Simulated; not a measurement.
## Response of CuCl to small distortions

```yaml
crystal:
  lattice:
    - [0.00000, 2.71010, 2.71010]
    - [2.71010, 0.00000, 2.71010]
    - [2.71010, 2.71010, 0.00000]
  atoms:
    - { symbol: Cu, position: [0.00000, 0.00000, 0.00000] }
    - { symbol: Cl, position: [0.75000, 0.75000, 0.75000] }
```

Atom numbers follow the list: Cu1, Cl2.

The cell is COD entry 9013925, as deposited and not checked against the literature; nothing was relaxed.

Level of theory: DFT, PBE, all-electron LAPW, scalar-relativistic.

Numerical set-up: a Γ-centred 13×13×13 k mesh, Fermi–Dirac smearing of 0.05 eV, basis error target 0.25 meV/atom, no spin polarisation.

The unchanged cell is at 0.14 GPa.

Semilocal functionals give too small gaps.

x, y and z are the Cartesian axes of the cell as listed; fractional coordinates follow a strain, and an engineering shear is twice the off-diagonal strain component.

With z strained by -1 % at fixed volume: energy change under 1 meV/atom; stress change (xx, yy, zz, yz, xz, xy) -0.07, -0.07, 0.12, 0.00, 0.00, 0.00 GPa, compression positive; gap on the k mesh 0.53 → 0.52 eV.

With equal xy, yz and zx engineering shear strains of +1.5 %: energy change +1 meV/atom; stress change (xx, yy, zz, yz, xz, xy) 0.05, 0.05, 0.05, -0.53, -0.53, -0.53 GPa, compression positive; change of the force on Cl2 (0.037, 0.037, 0.037) eV/Å; gap on the k mesh 0.53 → 0.52 eV.

With atom 1 (Cu) moved by (0.1200, 0.0000, 0.0000) Å: energy change +5 meV/atom; stress change (xx, yy, zz, yz, xz, xy) 0.17, 0.46, 0.46, -1.36, 0.00, 0.00 GPa, compression positive; change of the force on Cu1 (-0.178, 0.000, 0.000) eV/Å; gap on the k mesh 0.53 → 0.52 eV.

What force constant does this one finite step give for Cu1 along its displacement (all its periodic images move with it)?

k = −ΔF·u/|u|² = 1.49 eV/Å², so the force pulls the atom back.

Time and hardware: 4 timed runs behind this (inputs of 2 atoms) took 48 s to 3 min of wall time each, on one thread (processor not recorded). Launch command of the longest: `dft run input.yaml --threads 1 --pin off --max-ram 2048MiB --backend cpu --events-out ev --progress --plain --runs-dir out`. The program was a development build.
